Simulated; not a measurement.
# YF3 — XPS core lines

Cell: a Materials Project structure (computed, not necessarily an observed phase), atoms as given, repeated to a supercell; a hole's nearest image is 7.7 Å away.

Space group Pnma (No. 62); a = 6.3882, b = 6.8562, c = 4.3554 Å.

```csv
site,Wyckoff,site symmetry,x,y,z
Y1,4c,.m.,0.6308,0.7500,0.9367
F9,8d,1,0.1655,0.4371,0.3814
F17,4c,.m.,0.5218,0.2500,0.5860
```

One atom of each set is listed; the run and its k-mesh use a cell of 32 atoms with edges of 8.12, 7.73, 9.37 Å.

Computed with an electronic-structure code: DFT, PBE, plane waves and PAW, scalar-relativistic, 420 eV cutoff, Γ-centred 3×3×3 k-points, fixed occupations.

Each value is a total-energy difference between the cell with one core hole and the ground state (ΔSCF), counted from the top of the valence band. The cell with the hole is spin-polarised, as the shell with the hole is left with one unpaired spin. The periodic images are corrected with the calculated ε∞ = 2.78, 2.71, 2.64.

Ground-state potentials at the F nuclei, against atom 17:

| atom | first shell | ΔV (V) |
| --- | --- | --- |
| 9 | 3 Y at 2.29–2.30 Å | 0.16 |
| 17 | 3 Y at 2.30–2.48 Å | 0.00 |

Question: The potential gives the initial-state shift. What are the full F 1s shifts against atom 17, with the screening of the hole?

Answer: atom 9: 0.22 eV (final-state part 0.06 eV).

The program doubts some values: the potential far from the hole hasn't levelled off. Shifts between sites are good to a few tenths of an eV; absolute PBE values can be off by an eV or more, and the 3d and 4f lines of heavy atoms by several eV. Multiplets, satellites and widths aren't calculated.

Hardware: 1 thread of Intel Xeon 6975P-C (Granite Rapids) (x86_64; 44 cores open to the job, memory cap 3.0 GiB, no GPU), a shared host with a load of 0.3 a core. Wall time 6 min, CPU time 6 min, peak memory 1.7 GiB.
